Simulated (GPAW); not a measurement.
# Al (P6_3/mmc) in GPAW: equation of state with r2SCAN

Aim: the equation of state of Al with r2SCAN.

All numbers are computed with GPAW 26.7.0; they aren't measurements. Logs are shortened: lines on timing, memory, paths and dates and some standing lists are left out, and cuts for length are marked. The log counts tension as positive stress, the text compression.

### Step 1. The crystal as given

Symmetry: P6_3/mmc, No. 194, hexagonal system. Conventional cell: a = 2.812 Å, b = 2.812 Å, c = 4.867 Å, α = 90.00°, β = 90.00°, γ = 120.00°. Around Al (site symmetry -6m2) lie 12 Al at 2.81 to 2.93 Å.

This isn't the form of Al at room conditions, which is fcc.

### Step 2. Equation of state, r2SCAN

run.py

```python
from ase import Atoms
from ase.eos import EquationOfState
from ase.io import Trajectory
from ase.units import GPa
from gpaw import GPAW, PW

atoms = Atoms(['Al', 'Al'],
              cell=[[2.8124553515, 0.0, 0.0],
                    [-1.4062276757, 2.4356577814, 0.0],
                    [0.0, 0.0, 4.86685]],
              scaled_positions=[[0.3333333333, 0.6666666667, 0.25],
                                [0.6666666667, 0.3333333333, 0.75]],
              pbc=True)

traj = Trajectory('eos.traj', 'w')
volumes, energies = [], []
for x in [0.94, 0.96, 0.98, 1.0, 1.02, 1.04, 1.06]:
    a = atoms.copy()
    a.set_cell(atoms.cell * x**(1 / 3), scale_atoms=True)
    calc = GPAW(mode=PW(600),
                xc='MGGA_X_R2SCAN+MGGA_C_R2SCAN',
                kpts={'size': (11, 11, 6), 'gamma': True},
                occupations={'name': 'fermi-dirac', 'width': 0.05},
                nbands=10,
                convergence={'density': 1e-05, 'energy': 1e-05},
                maxiter=150,
                txt=f'eos-{x:.2f}.txt')
    a.calc = calc
    energies.append(a.get_potential_energy(force_consistent=True))
    volumes.append(a.get_volume())
    p = -a.get_stress()[:3].mean() / GPa
    calc.write(f'eos-{x:.2f}.gpw')
    traj.write(a)
    print(f'{x:.2f} {volumes[-1]:10.4f} A^3 {energies[-1]:14.6f} eV {p:9.3f} GPa', flush=True)

v0, e0, B = EquationOfState(volumes, energies, eos='birchmurnaghan').fit()
print(f'V0 = {v0:.4f} A^3, E0 = {e0:.6f} eV, B0 = {B / GPa:.2f} GPa')
```

Potentials or basis: GPAW PAW data sets (gpaw-data 1.2.1), pw.

Started as:

```sh
$ OMP_NUM_THREADS=1 python run.py
```

The log of the run:

```text
__  _  _
 | _ |_)|_||  |
 |__||  | ||/\| - 26.7.0

Input parameters:
  mode=PW(ecut=600.0),
  convergence={'density': 1e-05, 'energy': 1e-05},
  kpts=MonkhorstPack(size=(11, 11, 6), gamma=True),
  maxiter=150,
  nbands=10,
  occupations=Occupations(name='fermi-dirac', width=0.05),
  xc=XC(name='MGGA_X_R2SCAN+MGGA_C_R2SCAN')

Diagonalizing LCAO Hamiltonian
Converting LCAO to pw mode

          Al

        Al

Atoms  # Å, Bohr magnetons
|   | symbol |         x |        y |        z |    initial magnetic moments |
|---|--------|-----------|----------|----------|-----------------------------|
| 0 |     Al | -0.000000 | 1.601826 | 1.200268 | ( 0.0000,  0.0000,  0.0000) |
| 1 |     Al |  1.387222 | 0.800913 | 3.600805 | ( 0.0000,  0.0000,  0.0000) |

Unit cell  # Å
| periodic |         x |        y |        z |  lengths |     angles |
|----------|-----------|----------|----------|----------|------------|
|      yes |  2.774445 | 0.000000 | 0.000000 | 2.774445 |  90.000000 |
|      yes | -1.387222 | 2.402739 | 0.000000 | 2.774445 |  90.000000 |
|      yes |  0.000000 | 0.000000 | 4.801074 | 4.801074 | 120.000000 |

Number of symmetries: 12
Symmetry operations  # r_c * U_cc + t_c -> r_c
|    | kind |            matrix            |
|----|------|------------------------------|
|  0 |  σ   |  1, 1, 0,  0,-1, 0,  0, 0, 1 |
|  1 |  S6  |  1, 1, 0, -1, 0, 0,  0, 0,-1 |
|  2 |  E   |  1, 0, 0,  0, 1, 0,  0, 0, 1 |
|  3 |  C2  |  1, 0, 0, -1,-1, 0,  0, 0,-1 |
|  4 |  C2  |  0, 1, 0,  1, 0, 0,  0, 0,-1 |
|  5 |  C3  |  0, 1, 0, -1,-1, 0,  0, 0, 1 |
|  6 |  S6  |  0,-1, 0,  1, 1, 0,  0, 0,-1 |
|  7 |  σ   |  0,-1, 0, -1, 0, 0,  0, 0, 1 |
|  8 |  σ   | -1, 0, 0,  1, 1, 0,  0, 0, 1 |
|  9 |  i   | -1, 0, 0,  0,-1, 0,  0, 0,-1 |
| 10 |  C3  | -1,-1, 0,  1, 0, 0,  0, 0, 1 |
| 11 |  C2  | -1,-1, 0,  0, 1, 0,  0, 0,-1 |

BZ-sampling:
  Number of BZ points: 726
  Number of IBZ points: 84

  Monkhorst-Pack size: [11, 11, 6]
  Monkhorst-Pack shift: [0.0, 0.0, 0.08333333333333333]

K-points  # in reciprocal-cell coordinates
|     |                                coordinates |     weight |
|-----|--------------------------------------------|------------|
|   0 | (  0.00000000,   0.00000000,   0.00000000) | 0.00137741 |
|   1 | (  0.00000000,   0.00000000,   0.16666667) | 0.00275482 |
|   2 | (  0.00000000,   0.00000000,   0.33333333) | 0.00275482 |
|   3 | (  0.00000000,   0.00000000,   0.50000000) | 0.00137741 |
|   4 | (  0.09090909,   0.00000000,  -0.33333333) | 0.00826446 |
|   5 | (  0.09090909,   0.00000000,  -0.16666667) | 0.00826446 |
|   6 | (  0.09090909,   0.00000000,   0.00000000) | 0.00826446 |
|   7 | (  0.09090909,   0.00000000,   0.16666667) | 0.00826446 |
|   8 | (  0.09090909,   0.00000000,   0.33333333) | 0.00826446 |
|   9 | (  0.09090909,   0.00000000,   0.50000000) | 0.00826446 |
| ... |                                            |            |
|  83 | (  0.45454545,   0.45454545,   0.50000000) | 0.00826446 |

Plane wave coefficients: 1093
Cutoff: 600.0 eV

Spin-components: 1 (collinear spins)
Bands:           10
Projectors:      10
Spin-degeneracy: 2
Datatype:        complex128

Parallelization:
  kpt:    1
  domain: 1
  band:   1

Density:
  Valence electrons: 6.0
  Components: 1
  Grid points: [16 16 28]
  Charge: 0.0  # |e|

Potential:
  Grid points: [16 16 28]

species:
  Al:
    name:    Aluminium
    Z:       13.0
    valence: 3
    core:    10
    charge:  0.0  # [|e|]
    compensation charges:
      type: gauss
      rc: 0.34  # [Å]
      lmax: 2
    cutoffs:
      filter: 1.91  # [Å]
      core: 2.36  # [Å]
    projectors
    | kind |    occ | energy [eV] | rcut [Å] |
    |------|--------|-------------|----------|
    |   3s |  2.000 |      -7.753 |    1.085 |
    |   3p |  1.000 |      -2.712 |    1.085 |
    |    s |        |      19.459 |    1.085 |
    |    p |        |      24.499 |    1.085 |
    |    d |        |       0.000 |    1.085 |

    Using partial waves for Al as LCAO basis

Reference energy: -13206.846530  # eV

eigensolver:
  PPCG
  Converge bands: occupied
  niter=2

density mixing:
  MSR1-Mixer
  Pratt-step length: 0.05
  Maximum mixing coefficient: 0.75
  Old densities: 10
  SVD Regularization: 0.005
  Good broyden scale: 1.0
  Trust region scale: 1.0
  Backstep threshold: 4.0
  History deletion threshold: 6.0
  Fourier metric: weight=20.0, sigma=0.015

occupation numbers:
  Fermi-Dirac:
    width: 0.0500  # eV

poisson solver:
  ecut: 4800.0  # eV

xc functional:
  name: MGGA_X_R2SCAN+MGGA_C_R2SCAN with 2 nearest neighbor stencil

convergence criteria:
- Maximum integral of absolute [dens]ity change: 1e-05 electrons / valence electron
- Maximum [total energy] change in last 3 cyles: 1e-05 eV / valence electron
- Maximum integral of absolute [eigenst]ate change: 4e-08 eV^2 / valence electron
maximum number of iterations: 150

SCF iterations
|iter     | |      energy | eigst |  dens |
|---------|-|-------------|-------|-------|
|iter:   1| |  -13.493141 | -0.09 |       |
|iter:   2| |  -13.197549 | -2.33 | -1.00 |
|iter:   3| |-6488.529107 | +3.48 | -0.97 |
|iter:   4| |  -11.688371 | +2.41 | +1.35 |
|iter:   5| |  -13.200812 | -0.56 | -1.64 |
|iter:   6| |  -13.201684 | -3.10 | -1.87 |
|iter:   7| |  -13.201757 | -3.78 | -2.18 |
|iter:   8| |  -13.201763 | -6.49 | -2.56 |
|iter:   9| |  -13.201763c| -7.58c| -3.69 |
|iter:  10| |  -13.201763c| -7.38 | -3.83 |
|iter:  11| |  -13.201763c| -8.29c| -4.40 |
|iter:  12| |  -13.201763c| -8.18c| -4.59 |
|iter:  13| |  -13.201763c| -8.39c| -4.88 |
|iter:  14| |  -13.201763c| -9.37c| -5.69c|

Converged in 14 steps
Energy contributions relative to reference atoms: (reference = -13206.846530)

Energy contributions:
  Kinetic:           4.062643
  Coulomb:           0.030005
  Zero:             -0.027467
  External:          0.000000
  Xc:              -17.264852
  Entropy:          -0.004182
  Spinorbit:         0.000000
  ----------------------------
  Free energy:     -13.203854
  Extrapolated:    -13.201763

dipole moment: (-0.000001, -0.000001, -0.000002)  # |e|*Ang

Fermi level: 7.538
Eigenvalues  # (at kpt = [0.000, 0.000, 0.000])
| band index |      eig [eV] | occ [0-2] |
|------------|---------------|-----------|
|          0 |        -4.610 |     2.000 |
|          1 |         2.007 |     2.000 |
|          2 |         2.147 |     2.000 |
|          3 |        19.522 |     0.000 |
|          4 |        20.125 |     0.000 |
|          5 |        20.125 |     0.000 |
|          6 |        20.136 |     0.000 |
|          7 |        20.136 |     0.000 |
|          8 |        21.306 |     0.000 |
|          9 |        23.741 |     0.000 |

No gap
No difference between direct/indirect transitions

Stress tensor  # eV/Ang^3
|         x |         y |         z |
|-----------|-----------|-----------|
| -0.018377 |  0.000000 |  0.000000 |
|  0.000000 | -0.018377 | -0.000000 |
|  0.000000 | -0.000000 |  0.024563 |

# Writing to eos-0.96.gpw (mode='')
```

Run time: 2.5 min. Hardware: 1 thread of AMD EPYC 9R45 (Zen 5), shared host; peak memory 0.37 GiB.

What came out:

```
Equilibrium volume                        : 16.12 Å³/atom (rough: see the caveat)
Bulk modulus at fixed shape and positions : 89 GPa (rough)
```

Energy against volume, from the lowest point:
```csv
volume (Å³/atom),energy (meV/atom)
15.669,3.43
16.003,0.00
16.336,0.53
16.669,4.62
17.003,11.91
17.336,22.04
17.670,34.72
```

Caveat: the cell was scaled at fixed shape and fractional positions, which overstates the stiffness of a crystal with free parameters, most of all of layers and chains; the PAW data sets were made with another functional, which shifts forces and pressure a little.
